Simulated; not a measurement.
# Notes on Y$_{2}$Pd$_{2}$Pb

```
Y Pd Pb
1.0
     7.77067    0.00000    0.00000
     0.00000    7.77067    0.00000
     0.00000    0.00000    3.69907
Y Pd Pb
4 4 2
Direct
  0.17340 0.67340 0.50000
  0.32660 0.17340 0.50000
  0.82660 0.32660 0.50000
  0.67340 0.82660 0.50000
  0.37490 0.87490 0.00000
  0.12510 0.37490 0.00000
  0.62510 0.12510 0.00000
  0.87490 0.62510 0.00000
  0.00000 0.00000 0.00000
  0.50000 0.50000 0.00000
```

Single point with r2SCAN, no spin polarisation. Cutoff 500 eV, PAW datasets, 5×5×9 Γ-centred k mesh, gaussian filling (width 0.0394 eV).

Are the atoms at rest?

Nearly at rest: the largest force is 0.032 eV/Å.

Describe some of the short contacts.

Pd–Pd at 2.75 Å: least valence density 0.31 e/Å³ and ELF 0.21 there. Y–Pd at 2.89 Å: least valence density 0.23 e/Å³ and ELF 0.16 there. Pd–Pb at 3.07 Å: least valence density 0.22 e/Å³ and ELF 0.24 there. Both are smooth PAW fields, read partly inside the augmentation spheres.

Is there a gap?

It is a metal, with about 4.8 states/eV a cell as the mean within 0.25 eV of the Fermi level, mostly Y d (53 %) and Pb p (17 %).

Give the Bader charges.

Bader charges in e: Y +1.70, Pd -1.33, Pb -0.74. In the mean Y gives up most and Pd takes most.

Origin: a database entry at a rescaled volume.

Run time: the run behind this (10 atoms in its input) took 2.3 min of wall time on one thread (processor not recorded). The program was a development build.
